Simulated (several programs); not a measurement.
BaPbO3 (started from an entry of an open crystallographic database), relaxed with r2SCAN in the unnamed code, was computed with several methods. The symmetry is Imma (No. 74, orthorhombic); conventional cell a = 6.046 Å, b = 8.536 Å, c = 6.118 Å, 15.79 Å³ an atom. Ba is surrounded by 7 O at 2.69–3.05 Å; Pb is surrounded by 6 O at 2.17 Å; O is surrounded by 2 Pb at 2.17 Å and 2 Ba at 2.81 Å; O is surrounded by 2 Pb at 2.17 Å and 3 Ba at 2.69–3.05 Å. Calculated for a static, non-magnetic cell.

```xyz
10
Lattice="-3.0231 4.2679 3.0589 3.0231 -4.2679 3.0589 3.0231 4.2679 -3.0589" Properties=species:S:1:pos:R:3 pbc="T T T"
Ba    3.0231   -2.1339    3.0302
Ba    0.0000    6.4018    0.0287
Pb    0.0000    0.0000    3.0589
Pb    3.0231    0.0000    0.0000
O     1.5115   -0.3078    1.5295
O    -1.5115    4.5757    1.5295
O     1.5115    4.5757    1.5295
O     1.5115    3.9601   -1.5295
O     0.0000    2.1339    2.6623
O     3.0231    2.1339    0.3966
```

Gaps and times are for a single point on this cell; volume and bulk modulus come from each method's own relaxation or energy curve at fixed shape, which is too stiff where a cell has free coordinates or axes. Times are rough, from shared hosts (Arm Neoverse V1; Arm Neoverse V2). A double dagger marks a value from a curve with shape and coordinates held. PM6 (MOPAC), PM7 (MOPAC), GFN2-xTB (tblite) treat a cluster of cells at its zone centre, which samples few k points: where these miss a band edge, the gap comes out too large for that reason alone. Gaps from k meshes are read at a limited set of points (mesh, symmetry points, PBE's band edges), so each method's own least gap may be somewhat smaller. xTB and the PM methods were fitted mostly to molecules, and can miss a solid's gap by electronvolts. Minimal bases can be far off for gaps. Times of the plane-wave ladder aren't listed, since it ran on unlike processors and cards. d marks a direct gap, i an indirect one (no mark: not told apart), a dash a value that wasn't computed or didn't pass its checks.

| method | kind | gap (eV) | own volume (Å³/atom) | bulk modulus (GPa) | atoms computed | processor time |
| --- | --- | --- | --- | --- | --- | --- |
| PBEsol | semilocal | – | 15.67 | – | 10 | – |
| light PBE (260 eV and a coarse mesh) | light plane-wave | 0.21 d | – | – | 10 | 3.7 s |
| PM7 (MOPAC) | semi-empirical | 1.94 | – | – | cluster | – |
| PM6 (MOPAC) | semi-empirical | 2.91 | – | – | cluster | – |
| GFN2-xTB (tblite) | tight binding | 0.01 | – | – | cluster | – |
| LDA | semilocal | 0.21 d | 15.18 | – | 10 | – |
| PBE | semilocal | 0.22 d | 16.41 | 99‡ | 10 | – |
| PBE/SZV (CP2K) | small basis | 0.07 i | – | – | 10 | – |
| r2SCAN | semilocal | 0.29 d | 15.79 | 118‡ | 10 | – |
| PBE/DZVP (CP2K) | small basis | 0.23 i | 16.68‡ | 91‡ | 10 | – |
| PBE+SOC | semilocal | 0.21 d | – | – | 10 | – |
| HSE06 | hybrid | 0.50 d | – | – | 10 | – |
| PBE0 | hybrid | 1.11 d | – | – | 10 | – |
| r2SCANh | hybrid | 0.62 d | – | – | 10 | – |
| DDH-PBE0 | hybrid | 0.61 d | – | – | 10 | – |

Q: How far from the measured values lie the methods that can be set against them?

A:
- Volume, measured 15.52 Å³ an atom: PBEsol +1.0 %, LDA -2.2 %, PBE +5.7 %, r2SCAN +1.7 %.
The calculations are for a static lattice; samples hold vibrations, temperature and, in optical gaps, excitons. A measured value is shown where most reports agree with it, and only for the quantities listed. Sources: 15.52 Å³ an atom (from the lattice constants; a, Ibmm setting; 300 K; “NQR of barium in BaBiO3 and BaPbO3”; orthorhombic Ibmm symmetry assumed, as no monoclinic distortion was seen; 2001; arxiv:cond-mat/0012429).

Only the rows marked +SOC include spin-orbit coupling.
